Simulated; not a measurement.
Crystal: FePtO2.

```
Pt Fe O
1.0
     2.59525   -1.49605    0.00000
     2.59525    1.49605    0.00000
    -1.73878    0.00000    6.17159
Pt Fe O
1 1 2
Direct
  0.00000 0.00000 0.00000
  0.50000 0.50000 0.50000
  0.88919 0.88919 0.67099
  0.11081 0.11081 0.32901
```

The cell comes from a database or a generator and needn't be the stable form of this composition.

```yaml
Program: an electronic-structure code
Task: single point
Functional: PBEsol
Potentials_or_basis: all-electron LAPW, scalar-relativistic
Cutoff: 429 eV (chosen from the basis error)
Basis_error_allowed: 0.001 eV/atom
k_mesh: 10 × 10 × 5
Occupations: fermi-dirac, width 0.05 eV
Spin: collinear spin, ferromagnetic start
Starting_moments: "[0.0, 3.0, 0.0, 0.0] μB"
```

On this cell: pressure -15.4 GPa; largest force 0.503 eV/Å; net moment 3.54 μB per cell; site moments Pt -0.08; Fe +3.28; O +0.12 μB; band gap on the k mesh none (metal or under the smearing width).

The same run follows on a disturbed copy (atoms moved at random, drawn with an rms of 0.05 Å):

```xyz
4
Lattice="2.5953 -1.4960 0.0000 2.5953 1.4960 0.0000 -1.7388 0.0000 6.1716" Properties=species:S:1:pos:R:3 pbc="T T T"
Pt    0.0490   -0.0304   -0.0053
Fe    1.7084   -0.0578    3.0820
O     3.4271   -0.0116    4.1043
O    -0.0403    0.0059    2.0624
```

**Question.** What does the disturbed cell give?

**Answer.** The energy (extrapolated to zero smearing) moves by +19.2 meV/atom; pressure -16.9 GPa; largest force 0.963 eV/Å; net moment 3.15 μB per cell; site moments Pt -0.09; Fe +2.96; O +0.08 μB; band gap on the k mesh none (metal or under the smearing width).

Forces in eV/Å, atoms in the order of the input:
```
Pt  -0.482  0.173  0.031
Fe  -0.110  0.339  0.016
O    0.264 -0.196  0.802
O    0.328 -0.315 -0.849
```

Stress tensor (GPa, compression positive):
```
-15.95  -0.03   0.06
 -0.03 -15.68   0.03
  0.06   0.03 -19.20
```

Caveats: a cell with one magnetic atom can't hold antiferromagnetic order, which such compounds often take; semilocal functionals often make such compounds metallic where correlation or magnetic order opens a gap, which also shifts bond lengths; so large a pressure means that the cell lies far from this level's equilibrium, or that cutoff or potentials fall short (some runs).

Cost: of two timed runs behind this (PBEsol single point; inputs of 4 atoms), the shorter needed 2.3 min of wall time and the longer 6.2 min, on 4 threads of Arm Neoverse V2. Launch command: `dft run input.yaml --threads 4 --pin off --max-ram 12288MiB --backend cpu --events-out ev --progress --plain --runs-dir out`. The hosts were shared with other jobs. The program was a development build.
